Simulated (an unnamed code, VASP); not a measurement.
## TiSe2: VASP and the unnamed code over several settings

```
Se Ti
1.0
     3.58253    0.00000    0.00000
    -1.79127    3.10256    0.00000
     0.00000    0.00000    6.08301
Se Ti
2 1
Direct
  0.66667 0.33333 0.74480
  0.33333 0.66667 0.25520
  0.00000 0.00000 0.00000
```

Change from the starting cell: volume scaled by 1.04.

Single points on this cell with VASP 6.6.1 and the unnamed code. Each row is one pair of runs. Alike in all rows: spin: off; k mesh: 9 × 9 × 5; smearing: fermi-dirac, width 0.05 eV; VASP's potentials, cutoff: VASP PAW PBE potentials, release 64 (Se, Ti_sv), 520 eV.

| level | unnamed code's potentials, cutoff | gap on the k mesh at the Fermi level (eV), VASP | gap on the k mesh at the Fermi level (eV), the unnamed code | pressure (GPa), VASP | pressure (GPa), the unnamed code | largest component of the traceless stress (GPa), VASP | largest component of the traceless stress (GPa), the unnamed code |
| --- | --- | --- | --- | --- | --- | --- | --- |
| PBE | unnamed-code PAW, 420 eV | none | none | -1.6 | -1.6 | 0.74 | 0.73 |
| PBE | JTH PAW, 1230 eV | none | none | -1.6 | -1.6 | 0.74 | 0.73 |
| PBE | PseudoDojo standard (PBE files), 1170 eV | none | none | -1.6 | -1.6 | 0.74 | 0.69 |
| PBEsol | unnamed-code PAW, 420 eV | none | none | -5.0 | -5.1 | 0.87 | 0.86 |

Pressure (GPa): the two programs differ by at most 0.12; largest component of the traceless stress (GPa): the two programs differ by at most 0.053.

A gap of «none» marks a metal or a gap that the smearing closes.

Caveats: this functional lacks dispersion, which binds the layers, so the pressure and a relaxed spacing across them are unreliable (some rows); the PAW data sets were made with another functional, which shifts forces and pressure a little (VASP); the PAW data sets come from PBE, with cores solved anew for the run's functional, which leaves a small shift of forces and pressure (unnamed code).

Wall times: PBEsol single point in the unnamed code, 3.5 s on 2 threads; PBE single point in the unnamed code (3 runs), 5.2 to 12 s each on 1 to 2 threads. They ran on various AMD EPYC, Arm Neoverse and Intel Xeon processors. The hosts were shared, and the unnamed code was a development build.
